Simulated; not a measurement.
# LaS (rocksalt): zero-pressure volume and bulk modulus with BLYP

Aim: take the cell of LaS (rocksalt) to zero pressure with BLYP, then fit an equation of state.

Program: an electronic-structure code. Level of theory: DFT BLYP, scalar-relativistic, plane waves, PAW. These are calculated values, not measurements.

1 further run of the same task is left out (it didn't finish).

## (1) The system as given

Symmetry: Fm-3m, No. 225, cubic system. The conventional cell has a = 5.842 Å, b = 5.842 Å, c = 5.842 Å, α = 90.00°, β = 90.00°, γ = 90.00°. Around La (site symmetry m-3m) lie 6 S at 2.92 Å. S (site symmetry m-3m) is surrounded by 6 La at 2.92 Å.

Coordinates:

```cif
data_structure
_symmetry_space_group_name_H-M 'Fm-3m'
_symmetry_Int_Tables_number 225
_cell_length_a 5.8420
_cell_length_b 5.8420
_cell_length_c 5.8420
_cell_angle_alpha 90.000
_cell_angle_beta 90.000
_cell_angle_gamma 90.000
_cell_volume 199.38
loop_
_atom_site_label
_atom_site_type_symbol
_atom_site_symmetry_multiplicity
_atom_site_Wyckoff_symbol
_atom_site_fract_x
_atom_site_fract_y
_atom_site_fract_z
_atom_site_occupancy
La1 La 4 b 0.50000 0.00000 0.00000 1
S1 S 4 a 0.00000 0.00000 0.00000 1
```

An earlier run on this cell at PBE gave 1.78 GPa at 24.923 Å³/atom (8×8×8 mesh), a metal on this mesh.

## (2) At the given cell

Input file input.yaml:

```yaml
crystal:
  lattice:
    - [0.0, 2.9210009391, 2.9210009391]
    - [2.9210009391, 0.0, 2.9210009391]
    - [2.9210009391, 2.9210009391, 0.0]
  atoms:
    - { symbol: La, position: [0.5, 0.5, 0.5] }
    - { symbol: S, position: [0.0, 0.0, 0.0] }
basis:
  ecutwfc: 420
  ecutrho_ratio: 4
kpoints:
  mp_grid: { grid: [8, 8, 8] }
hamiltonian:
  xc: blyp
scf:
  occupations: { method: gaussian, width: 0.05 }
output:
  forces: true
  stress: true
  eigenvalues: true
```

Command:

```
dft run input.yaml --threads 4 --pin off --max-ram 6144MiB --backend cpu --events-out ev --progress --plain --runs-dir out
```

After this run come: A step to a new volume; A step to a new volume; Volume × 0.98 of the new zero; Volume × 1.02 of the new zero; Volume × 0.96 of the new zero; Volume × 1.04 of the new zero.

Q: Predict the outcome of this session. Wanted: V0; B0; gap on the mesh.

As calculated:

| quantity | value |
| --- | --- |
| V0 | 26.896 Å³/atom |
| B0 | 70 GPa |
| gap on the mesh | none (metal) |
| time in all | 3.9 s |

In words: BLYP puts the minimum at 26.90 Å³/atom, +7.9 % from the cell given, which stood at 1.8 GPa under PBE, with a bulk modulus of 70 GPa. A measured lattice constant a of LaS is 5.852 Å (powder; “Elastic constants and high-pressure structural transitions in lanthanum monochalcogenides from experiment and theory”, 2007, arxiv:cond-mat/0701778); the calculated 5.993 Å misses it by +2.4 %. The calculation is for 0 K without zero-point motion. The PAW datasets were made for PBE. Spin polarisation wasn't allowed in this run.

**Sources of the measured values.**

Synchrotron X-ray diffraction on LaS powder at ambient pressure gives a cubic lattice constant of 5.852 Å [5]. A polycrystalline, partly amorphous film about 1 micron thick, grown on Si(100) by pulsed laser deposition at 100 °C, gives 5.863 ± 0.007 Å by X-ray diffraction, which its source calls close to the bulk value of 5.857 ± 0.002 Å [4]. The powder value is the better reference for the bulk crystal. Compiled densities are 5.61 g/cm³ (X-ray, from work of 1964) [7], 5.75 g/cm³ [6] and 5.86 g/cm³ (X-ray, from work of 1957) [8]. The powder lattice constant implies about 5.7 g/cm³, so the first is about 1% low and the last, about 3% high, is doubtful. The compiled linear thermal expansion coefficient is 11.6 × 10⁻⁶ /K at room temperature [3]. Under pressure, powder in a diamond anvil cell transforms from the NaCl type to the CsCl type at 27–28 GPa, as seen by synchrotron diffraction [5].

Raman scattering at 295 K, excited at 488 nm in a polycrystalline film on InP(100), shows a disorder-induced acoustic peak at about 86 cm⁻¹ and a shoulder at about 108 cm⁻¹ [4]. With the help of neutron-measured phonon dispersion, the peak is assigned primarily to transverse and longitudinal acoustic phonons at X and K, and the shoulder mainly to those at L [4]. Both therefore belong beside calculated zone-boundary acoustic frequencies, not zone-centre modes. Reference works give a standard formation enthalpy of −456.0 kJ/mol [1, 2], a standard entropy of 73.2 J/(mol K) [2] and a molar heat capacity of 59.0 J/(K mol) at 298.15 K [1]. The heat capacity is doubtful, as it lies well above the Dulong–Petit limit of roughly 50 J/(K mol) for two atoms per formula unit, and LaS has no 4f electrons to account for the excess. Rare-earth monosulfides can depart from 1:1 stoichiometry, and these compiled figures are not fine tests of a calculation.

Sources

[1] a printed reference work, on standard thermochemical properties of inorganic substances
[2] a printed reference work, on standard thermodynamic properties of inorganic substances
[3] a printed reference work, on thermal expansion coefficients of inorganic crystals
[4] "Rare-earth monosulfides as durable and efficient cold cathodes" (2011, arXiv:1107.2547)
[5] "Elastic constants and high-pressure structural transitions in lanthanum monochalcogenides from experiment and theory" (2007, arXiv:cond-mat/0701778)
[6] a printed reference work, on gas porosity and non-metallic inclusions in castings
[7] a printed reference work, on densities of silicides, phosphides and sulfides
[8] a printed reference work, on densities of refractory silicides, phosphides and sulfides

“Elastic constants and high-pressure structural transitions in lanthanum monochalcogenides from experiment and theory”, 2007, arxiv:cond-mat/0701778 reports, for a powder of LaS: lattice constant a 5.852 Å.

Wall-clock times with 2 atoms in the input, where recorded: BLYP single point (7 runs), 0.48 to 0.98 s each; PBE single point, 0.87 s. They ran on 4 threads of Arm Neoverse V2. The times give a sense of scale, and aren't a controlled comparison. The hosts were shared with other jobs. The program was a development build.
